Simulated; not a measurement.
MnS:

```
CELL_PARAMETERS angstrom
0.00000 2.47346 2.47346
2.47346 0.00000 2.47346
2.47346 2.47346 0.00000
ATOMIC_POSITIONS crystal
Mn 0.00000 0.00000 0.00000
S 0.75000 0.75000 0.75000
```

The cell is a database's computed one.

Base run:

| Property | Result |
| --- | --- |
| Program | unnamed code |
| Functional | r2SCAN |
| Potentials or basis | built-in PAW |
| Cutoff | 500 eV |
| Density cutoff | 2000 eV |
| k mesh | 9 × 9 × 9 |
| Occupations | fermi-dirac, width 0.05 eV |
| Spin | collinear spin, ferromagnetic start |
| Starting moments | [4.0, 0.0] μB |

Its results: band gap on the k mesh none (metal or under the smearing width); pressure 33.4 GPa; net moment 3.69 μB per cell; site moments Mn +3.14; S +0.03 μB.

The run is repeated on the same cell with these changes: hubbard terms from none to Mn d U = 3 eV; hubbard projectors from none to ortho-atomic (the default). What comes out?

Band gap on the k mesh none (metal or under the smearing width); pressure 57.8 GPa; net moment 4.67 μB per cell; site moments Mn +3.83; S +0.09 μB.

Caveats: the magnetic or orbital state may not be the lowest; the pressure on the cell as given is tens of GPa; a cell with one magnetic atom can't hold antiferromagnetic order, which such compounds often take; the PAW data sets come from PBE, with cores solved anew for the run's functional, which leaves a small shift of forces and pressure; semilocal functionals often make such compounds metallic where correlation or magnetic order opens a gap, which also shifts bond lengths (some runs).

Not every run made on this cell is shown here.

Wall times with 2 atoms in the input: r2SCAN band structure, 6 s; r2SCAN+U band structure, 6.3 s. They ran on 2 threads of AMD EPYC 9R45 (Zen 5). Launch command: `dft run input.yaml --threads 2 --pin off --max-ram 5632MiB --backend cpu --events-out ev --progress --plain --runs-dir out`. This isn't a like-for-like benchmark. The hosts were shared with other jobs. The program was a development build.
